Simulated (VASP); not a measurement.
Set up this calculation in VASP 6.6.1, as the native input.

```
Task                   : single point
Functional             : PBE
Potentials or basis    : VASP PAW PBE potentials, release 64 (Os, Ga_d)
Cutoff                 : 520 eV
k mesh                 : 5 × 5 × 5
Occupations            : methfessel-paxton, width 0.0848 eV
Spin                   : no spin polarisation
Dipole correction      : no
Further INCAR settings : ALGO = Normal; EDIFF = 1e-06; NBANDS = 43
```

The structure of Ga2Os lies in POSCAR:

```
Ga2Os
1.0
    0.0000000000      2.3466529100      4.3304162500
    4.0804036500      0.0000000000      4.3304162500
    4.0804036500      2.3466529100      0.0000000000
Os Ga
2 4
Direct
    0.0000000000      0.0000000000      0.0000000000
    0.2500000000      0.2500000000      0.2500000000
    0.6700000000      0.3300000000      0.3300000000
    0.3300000000      0.6700000000      0.6700000000
    0.5800000000      0.9200000000      0.9200000000
    0.9200000000      0.5800000000      0.5800000000
```

The input as run:

INCAR

```
PREC = Accurate
ENCUT = 520
EDIFF = 1E-6
ISMEAR = 1
SIGMA = 0.0848
LREAL = F
LASPH = T
NELM = 100
ALGO = Normal
ISIF = 2
LWAVE = F
LCHARG = F
GGA = PE
NBANDS = 43
```

KPOINTS

```
regular mesh
0
Gamma
  5 5 5
```

Potentials or basis: VASP PAW PBE potentials, release 64 (Os, Ga_d).

Command:

```bash
$ cat potpaw_PBE.64/Os/POTCAR potpaw_PBE.64/Ga_d/POTCAR > POTCAR
$ mpirun -np 1 vasp_std > vasp.out
```

Results of the run:

```json
{
  "Pressure": "11.4 GPa",
  "Largest force": "0.265 eV/Å",
  "Band gap on the k mesh": "0.73 eV, indirect (least direct gap 1.23 eV)"
}
```

Caveat: spin-orbit coupling is left out, which moves the levels of the heavy elements; an odd mesh through Γ misses points on the zone boundary, where band edges often lie.

It took 110 s on 1 thread of Intel(R) Xeon(R) Platinum 8488C (Sapphire Rapids), on a shared host, peak memory 0.28 GiB.
